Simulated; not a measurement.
## Could Ni3Ge exist in this structure?

Plane-wave DFT with scalar-relativistic PAW potentials. The crystal relaxes under PBE to Pm-3m with a = 3.578 Å, 11.45 Å³/atom. No spin polarisation. Whether it is the stable form of this composition wasn't checked.

```cif
data_structure
_symmetry_space_group_name_H-M 'Pm-3m'
_symmetry_Int_Tables_number 221
_cell_length_a 3.5779
_cell_length_b 3.5779
_cell_length_c 3.5779
_cell_angle_alpha 90.000
_cell_angle_beta 90.000
_cell_angle_gamma 90.000
_cell_volume 45.80
loop_
_atom_site_label
_atom_site_type_symbol
_atom_site_symmetry_multiplicity
_atom_site_Wyckoff_symbol
_atom_site_fract_x
_atom_site_fract_y
_atom_site_fract_z
_atom_site_occupancy
Ni1 Ni 3 c 0.50000 0.00000 0.50000 1
Ge1 Ge 1 a 0.00000 0.00000 0.00000 1
```

Test it against the elements, against displacements at the zone centre and against strain.

- Energy over the elements: -0.285 eV/atom (PBE, standard states in the same functional, gases uncorrected)
- Optical modes at Γ: all 9 real, 161 to 278 cm⁻¹ (PBE, no gap at this level, so no LO-TO term)
- Least eigenvalue of the elastic tensor: 102 GPa (PBE, smearing 0.15 eV on a cell relaxed with it; where the run has no gap this value hangs on mesh and smearing)

It passes all three tests. So it is a local minimum against everything tried and bound against the elements. Modes at other wave vectors, other structures and decomposition into other compounds weren't tested here.

Cost: 5 timed runs behind this took 1.4 s to 2.3 min of wall time each (median 29 s), on 1 to 2 threads of various Arm Neoverse and Intel Xeon processors (where recorded). Among them: PBE elastic-constant run (4 atoms), 29 s on 2 threads; PBE cell relaxation (4 atoms), 36 s on one thread; PBE phonon run, 2.3 min on 2 threads. Each time covers all that its run computed. Some hosts were shared, so the times are rough. The program was a development build.
